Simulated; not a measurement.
# Sr₂ZnWO₆: field gradients at two levels of theory

Cell: a computed structure from the Materials Project (it need not be an observed phase), taken as it stands.

Space group P2_1/c (No. 14); a = 5.7365, b = 5.6753, c = 9.8717 Å, β = 125.43°.

| site | Wyckoff | site symmetry | x | y | z |
| --- | --- | --- | --- | --- | --- |
| Sr | 4e | 1 | 0.7466 | 0.9871 | 0.7500 |
| Zn | 2c | -1 | 0.0000 | 0.0000 | 0.5000 |
| W | 2b | -1 | 0.5000 | 0.5000 | 0.5000 |
| O9 | 4e | 1 | 0.3099 | 0.2405 | 0.5297 |
| O13 | 4e | 1 | 0.2719 | 0.7206 | 0.5300 |
| O17 | 4e | 1 | 0.7962 | 0.5053 | 0.7390 |

One atom of each set is listed.

First run. All values are calculated (DFT, PBE, plane waves and PAW, scalar-relativistic, 420 eV cutoff, Γ-centred 5×4×3 k-points, Fermi–Dirac smearing 0.02 eV), not measured.

```tsv
site	V_zz (10²¹ V/m²)	η
Sr	-3.08	0.23
Zn	-0.34	0.89
W	2.94	0.33
O9	3.02	0.23
O13	2.96	0.18
O17	2.95	0.33
```

Second run. The same atoms and settings, except that the functional is r2SCAN and the cutoff is 500 eV.

**Question.** What does the second run give?

**Answer.** 

```
site   V_zz     η  change of V_zz
  Sr  -3.23  0.25           -0.15
  Zn  -0.34  0.89            0.00
   W   3.00  0.36           +0.06
  O9   3.11  0.23           +0.09
 O13   3.06  0.17           +0.10
 O17   3.04  0.34           +0.09
```

The largest change of V_zz is on Sr, from -3.08 to -3.23. In per cent, |V_zz| changes by +5 on Sr, +2 on W, +3 on O (all sites that start above 0.5).

Without spin–orbit coupling the gradients at and beside W can be off by some per cent, at some sites by more.
For the first run: The largest force is 0.5 eV/Å, so the atoms aren't at the calculated equilibrium and relaxing them would move these values.
For the second run: At this cell the r2SCAN pressure is -8 GPa, so with r2SCAN the cell would shrink if it were relaxed. The entry's cell may itself be off. The largest force is 0.7 eV/Å, so the atoms aren't at the calculated equilibrium and relaxing them would move these values. With these PAW files V_zz is typically within 2 to 3 % of all-electron values, but misses above 10 % occur on Zn.

Time and hardware: of two timed runs behind this (inputs of 20 atoms), the shorter needed 73 s of wall time and the longer 2.1 min, on one thread of Arm Neoverse V2. Launch command: `dft run input.yaml --threads 1 --pin off --max-ram 2560MiB --backend cpu --events-out ev --progress --plain --runs-dir out`. The hosts were shared, and the program was a development build.
